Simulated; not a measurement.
# HfC: from pressures at one cell to lattice constants

```xyz
2
Lattice="0.0000 2.3250 2.3250 2.3250 0.0000 2.3250 2.3250 2.3250 0.0000" Properties=species:S:1:pos:R:3 pbc="T T T"
Hf    2.3250    2.3250    2.3250
C     0.0000    0.0000    0.0000
```

The cell is COD entry 1539502, as deposited and not checked against the literature; nothing was relaxed.

Spin–orbit coupling is left out, though it moves levels of the heavy atoms by tenths of an eV or more.

All-electron LAPW, scalar-relativistic.

Sampling and basis: a Γ-centred 12×12×12 k mesh, Fermi–Dirac smearing of 0.05 eV, basis error target 0.25 meV/atom, no spin polarisation.

With PBE, a Birch–Murnaghan fit over five volumes gives V0 = 12.58 Å³/atom, B0 = 234.0 GPa and B0′ = 3.96. At the listed cell (12.57 Å³/atom) the functionals give these pressures:

| functional | P (GPa) |
| --- | --- |
| PBE | 0.28 |
| LDA | -11.78 |
| PBEsol | -6.47 |
| r²SCAN | -1.42 |

(1) Taking the stiffness at this cell, B = B0 + B0′P = 235.1 GPa, to hold for all functionals, estimate each one's zero-pressure volume for this shape.

(2) A second PBEsol run at V/V(cell) = 1.04 gives -14.53 GPa. Use both PBEsol points to improve its estimate.

Answers

(1) Murnaghan's form from the cell, V0 = V (1 − B0′P/B)^(−1/B0′), gives LDA 12.01, PBEsol 12.24, r²SCAN 12.49 Å³/atom, against 12.58 for PBE; in length, LDA -1.6 %, PBEsol -0.9 %, r²SCAN -0.2 % from PBE. Each functional's own stiffness differs, by 20 to 30 % at times, and the shifts of volume are uncertain by as much.

(2) The mean modulus over that step is −ΔP/Δln V = 205 GPa. A Murnaghan curve with the same B0′ through both points has B0 = 247 GPa and V0 = 12.23 Å³/atom, which confirms the first estimate of 12.24.

Run times: 9 timed runs behind this (inputs of 2 atoms) took 19 to 44 s of wall time each (median 22 s), on one thread (processor not recorded). The program was a development build.
